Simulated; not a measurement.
MgCd:

```
Cd Mg
1.0
     5.00510    0.00000    0.00000
     0.00000    3.22710    0.00000
     0.00000    0.00000    5.27700
Cd Mg
2 2
Cartesian
  3.7538 0.0000 4.3430
  1.2513 0.0000 0.9340
  3.7538 1.6136 1.6781
  1.2513 1.6136 3.5989
```

* Program: an electronic-structure code
* Task: single point
* Functional: PBE
* Potentials or basis: built-in PAW
* Cutoff: 420 eV (not typed: the program's choice for these potentials)
* k mesh: 6 × 8 × 5
* Occupations: fermi-dirac, width 0.05 eV
* Spin: no spin polarisation

On this cell: pressure 0.7 GPa; largest force 0.065 eV/Å; band gap on the k mesh none (metal or under the smearing width).

The same run follows on a disturbed copy (atoms moved at random, drawn with an rms of 0.05 Å):

```xyz
4
Lattice="5.0051 0.0000 0.0000 0.0000 3.2271 0.0000 0.0000 0.0000 5.2770" Properties=species:S:1:pos:R:3 pbc="T T T"
Cd    3.7997   -0.0315    4.3338
Cd    1.2601    0.0272    0.9114
Mg    3.7244    1.5953    1.6462
Mg    1.2553    1.5503    3.5909
```

Q: What changes?

A: The energy (extrapolated to zero smearing) moves by +2.7 meV/atom; pressure 0.8 GPa; largest force 0.165 eV/Å; band gap on the k mesh none (metal or under the smearing width).

Forces in eV/Å, atoms in the order of the input:
```
Cd  -0.108 -0.009 -0.124
Cd  -0.049 -0.110  0.108
Mg   0.094  0.030  0.084
Mg   0.063  0.090 -0.068
```

Stress tensor (GPa, compression positive):
```
 1.51  0.04 -0.08
 0.04  0.16 -0.16
-0.08 -0.16  0.76
```

Time and hardware: of two timed runs behind this (PBE single point; inputs of 4 atoms), the shorter took 5.2 s of wall time and the longer 13 s, on 2 threads of Arm Neoverse V1. Launch command: `dft run input.yaml --threads 2 --pin off --max-ram 5120MiB --backend cpu --events-out ev --progress --plain --runs-dir out`. The hosts were shared, and the program was a development build.
